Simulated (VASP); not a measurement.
Input of a VASP 6.6.1 run:

The input INCAR:

```
  PREC = Accurate
  ENCUT = 520
  EDIFF = 1E-7
  ISMEAR = -1
  SIGMA = 0.05
  LREAL = F
  LASPH = T
  NELM = 80
  ALGO = Normal
  ISIF = 2
  LWAVE = F
  LCHARG = T
  GGA = PE
  LELF = T
  LVHAR = T
  NBANDS = 42
```

KPOINTS

```
regular mesh
0
Gamma
  9 9 9
```

The input POSCAR:

```
Nb4N3
1.0
   -2.2146050000      2.2146050000      4.3559040000
    2.2146050000     -2.2146050000      4.3559040000
    2.2146050000      2.2146050000     -4.3559040000
Nb N
4 3
Direct
    0.5000000000      0.0000000000      0.5000000000
    0.2538780000      0.2538780000      0.0000000000
    0.7461220000      0.7461220000      0.0000000000
    0.0000000000      0.5000000000      0.5000000000
    0.0000000000      0.0000000000      0.0000000000
    0.7500000000      0.2500000000      0.5000000000
    0.2500000000      0.7500000000      0.5000000000
```

Potentials or basis: VASP PAW PBE potentials, release 64 (Nb_sv, N).

Run with:

```console
$ cat potpaw_PBE.64/Nb_sv/POTCAR potpaw_PBE.64/N/POTCAR > POTCAR
$ mpirun -np 1 vasp_std > vasp.out
```

(1) Predict the band gap on the k mesh.

(2) What does it give for the largest force?

Results:

(1) none (metal or under the smearing width).

(2) 0.025 eV/Å.

Time and hardware: the PBE single point behind this (7 atoms in its input) took 5.1 min of wall time on one MPI rank of Intel Xeon 6975P-C (Granite Rapids). The host was shared, so the time is rough.
